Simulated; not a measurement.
GdIn: pressure and energy less free atoms against volume per atom

Periodic Kohn-Sham DFT of a crystal at fixed atoms; pressure and stress are positive in compression; the energy is the free energy less that of spherical unpolarised free atoms; site moments are those in the method's own spheres, positive along +z. The results are calculated, by an electronic-structure code.

Cell of the first row (space group Pm-3m, No. 221):
```
GdIn
1.0
      3.7525     0.0000     0.0000
      0.0000     3.7525     0.0000
      0.0000     0.0000     3.7525
Gd In
1 1
Direct
  0.00000 0.00000 0.00000
  0.50000 0.50000 0.50000
```

Settings of every row: method all-electron LAPW; functional PBE; relativity scalar; k mesh 9x9x9; filling fermi-dirac; smearing width 0.05 eV; basis error target 0.25 meV/atom; nucleus gaussian.

Atom:
| element | start moment (bohr magneton) |
| --- | --- |
| Gd | 7 |
| In | 0 |

Limits: no spin-orbit coupling on heavy atoms; open f shell, the state may not be the lowest; with one magnetic atom in the cell only parallel moments are possible.

| row | volume per atom (Å³) | pressure (GPa) | energy less free atoms (eV/atom) | cell moment (bohr magneton) |
| --- | --- | --- | --- | --- |
| 1 | 26.42 | 2.85 | -8.8188 | 7.207 |
| 2 | 27.248 | 0.991 | -8.8286 | 7.211 |
| 3 | 28.091 | -0.618 | -8.8294 | 7.212 |
| 4 | 28.934 | ? | ? | ? |
| 5 | 29.776 | -3.11 | -8.8091 | 7.214 |

Question: what pressure and energy less free atoms should row 4 give?

Worked fit of pressure. Take u = (V_r/V)^(2/3) − 1 with V_r = 27.669 Å³ an atom, which is twice the finite (Eulerian) strain; such expansions in the strain, on which the Birch-Murnaghan equation of state is built, carry the rest volume and the bulk modulus. The shown rows have u = 0.03127, 0.01027, -0.01004, -0.04775. Least squares give pressure = 0.1541 + 79.15 × u + 226.01 × u² GPa; a straight line predicts inner rows, each left out in turn, worse (root mean square 0.22 against 0.00046 GPa). All shown rows lie on it to the printed digit. The withheld row has u = -0.02936, so the fit gives 0.1541 + 79.15 × (-0.02936) + 226.01 × (-0.02936)² = -1.975 GPa.

The calculation gave -1.972 GPa. The fit lies 0.003 GPa (0.05 % of the column's range) below it; its largest miss of a shown row is 0.000 GPa.

Worked fit of energy less free atoms. Take u = (V_r/V)^(2/3) − 1 with V_r = 27.669 Å³ an atom, which is twice the finite (Eulerian) strain; such expansions in the strain, on which the Birch-Murnaghan equation of state is built, carry the rest volume and the bulk modulus. The shown rows have u = 0.03127, 0.01027, -0.01004, -0.04775. Least squares give energy less free atoms = −8.83004 + 0.0431 × u + 10.09 × u² eV/atom; a straight line predicts inner rows, each left out in turn, worse (root mean square 0.0099 against 0.00014 eV/atom). The rows lie off it by 0.0000, -0.0001, 0.0001, 0.0000. The withheld row has u = -0.02936, so the fit gives −8.83004 + 0.0431 × (-0.02936) + 10.09 × (-0.02936)² = -8.8226 eV/atom.

The calculation gave -8.8225 eV/atom. The fit lies 0.0001 eV/atom (0.49 % of the column's range) below it, one unit of the last digit.

The other values of row 4: cell moment 7.213 bohr magneton.

Run times: 5 timed runs behind this (inputs of 2 atoms) needed 80 s to 2.2 min of wall time each (median 80 s), on one thread (processor not recorded). The program was a development build.
